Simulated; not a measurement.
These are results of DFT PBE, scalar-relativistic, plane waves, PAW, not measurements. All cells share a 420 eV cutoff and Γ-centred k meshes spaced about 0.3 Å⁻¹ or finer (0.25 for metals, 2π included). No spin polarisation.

All energies are static (0 K, no zero-point motion).

Two relaxed structures of BaZrO3:

A.

```xyz
10
Lattice="5.7262 0.0000 0.0000 -2.8631 4.9591 0.0000 0.0000 0.0000 10.5085" Properties=species:S:1:pos:R:3 pbc="T T T"
Ba    0.0000    0.0000    7.4166
Ba    0.0000    0.0000    3.0919
Zr    0.0000    3.3060    5.2542
Zr    2.8631    1.6530    5.2542
O     1.1208    1.9414    6.4288
O     3.4846    0.0000    6.4288
O    -1.7423    3.0177    6.4288
O     1.7423    3.0177    4.0797
O     2.2417    0.0000    4.0797
O    -1.1208    1.9414    4.0797
```

B.

```xyz
5
Lattice="4.2274 0.0000 0.0000 0.0000 4.2274 0.0000 0.0000 0.0000 4.2274" Properties=species:S:1:pos:R:3 pbc="T T T"
Ba    2.1137    2.1137    2.1137
Zr    0.0000    0.0000    0.0000
O     2.1137    0.0000    0.0000
O     0.0000    2.1137    0.0000
O     0.0000    0.0000    2.1137
```

Question: Which is lower in energy, and by how much?

Answer: B is lower, by 245 meV/atom. A has space group P-31m (No. 162), 29.8 Å³/atom and a gap of 1.79 eV on its mesh; B has the cubic perovskite type, space group Pm-3m (No. 221), 15.1 Å³/atom and a gap of 3.18 eV. Counting O atoms around Ba and Zr (those within 1.25 times the shortest such distance or 1.15 times the sum of covalent radii, 1.27 where that leaves under three), A has Ba 3, Zr 6 and B has Ba 12, Zr 6. In A, around Ba lie 3 O at 2.45 Å, 3 O at 3.62 Å and 6 Zr at 3.95 Å; around Zr lie 6 O at 2.12 Å, 3 Zr at 3.31 Å and 6 Ba at 3.95 Å; O has 2 Zr at 2.12 Å and 1 Ba at 2.45 Å. In B, Ba is surrounded by 12 O at 2.99 Å and 8 Zr at 3.66 Å; Zr is surrounded by 6 O at 2.11 Å and 8 Ba at 3.66 Å; O has 2 Zr at 2.11 Å, 4 Ba at 2.99 Å and 8 O at 2.99 Å. Both come from trial cells of a structure search. B has the structure into which a cell as deposited in COD relaxes.

Weakly bound directions are ill-defined at this level, which has no dispersion term (P-31m), and this can change margins and order among such cells. Kohn–Sham gaps at this level usually fall short of measured ones. B has imaginary phonons (to 52i cm⁻¹), so it is a saddle point at this level. A kick in its own cell came back all the same. Other cells relaxed within their symmetry can be saddle points.

Wall times, where recorded: PBE cell relaxation (4 runs, 5 to 10 atoms), 8.6 to 60 s each on one thread; PBE phonon run, 2.2 min on 3 threads. They ran on Intel Xeon at 2.7 GHz. Launch command of the longest: `dft run input.yaml --threads 3 --pin off --max-ram 7680MiB --backend cpu --events-out ev --progress --plain --runs-dir out`. This isn't a like-for-like benchmark. The hosts were shared, and the program was a development build.
